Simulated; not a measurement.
Crystal: MoPd.

```xyz
2
Lattice="2.7939 0.0000 0.0000 -1.3969 2.4196 0.0000 0.0000 0.0000 4.5664" Properties=species:S:1:pos:R:3 pbc="T T T"
Pd    0.0000    1.6131    0.0000
Mo    1.3969    0.8065    2.2832
```

The cell comes from a database or a generator and needn't be the stable form of this composition.

| Property | Result |
| --- | --- |
| Program | unnamed code |
| Task | relaxation of cell and atoms |
| Functional | HF |
| Potentials or basis | built-in PAW |
| Cutoff | 420 eV (not typed: the program's choice for these potentials) |
| k mesh | 6 × 6 × 3 |
| Occupations | fermi-dirac, width 0.05 eV |
| Spin | no spin polarisation |

At the start: volume 15.43 Å³/atom.

Q: How do energy, volume and symmetry change on relaxing?

A: It ends after 5 steps and the volume is 15.41 Å³/atom (-0.2 %); space group P-6m2 (No. 187, to 0.05 Å).

The path:
```tsv
step	energy change (eV)	largest force (eV/Å)	volume (Å³)
1	0.0000	0.0000	30.87
2	-0.0440	0.0000	30.88
3	-0.0455	0.0000	30.80
4	-0.0455	0.0000	30.81
5	-0.0452	0.0000	30.81
```

Final structure:
```
CELL_PARAMETERS angstrom
2.75450 0.00000 0.00000
-1.37725 2.38546 0.00000
0.00000 0.00000 4.68919
ATOMIC_POSITIONS crystal
Pd 0.33333 0.66667 0.00000
Mo 0.66667 0.33333 0.50000
```

Caveat: the k mesh is coarse (spacing up to 0.46 Å⁻¹), so the values aren't converged, least of all with exact exchange; the plane-wave basis is chosen anew once the cell has moved, so the energies of steps on either side of that aren't comparable; the pressure holds a Pulay correction of +1.1 GPa for the finite cutoff; the PAW data sets come from PBE, with cores solved anew for the run's functional, which leaves a small shift of forces and pressure.

Cost: the HF cell relaxation behind this (2 atoms in its input) took 4.3 min of wall time on one NVIDIA H100 GPU, with 2 threads of AMD EPYC 7R13 (Zen 3). The host was shared, so the time is rough. The program was a development build.
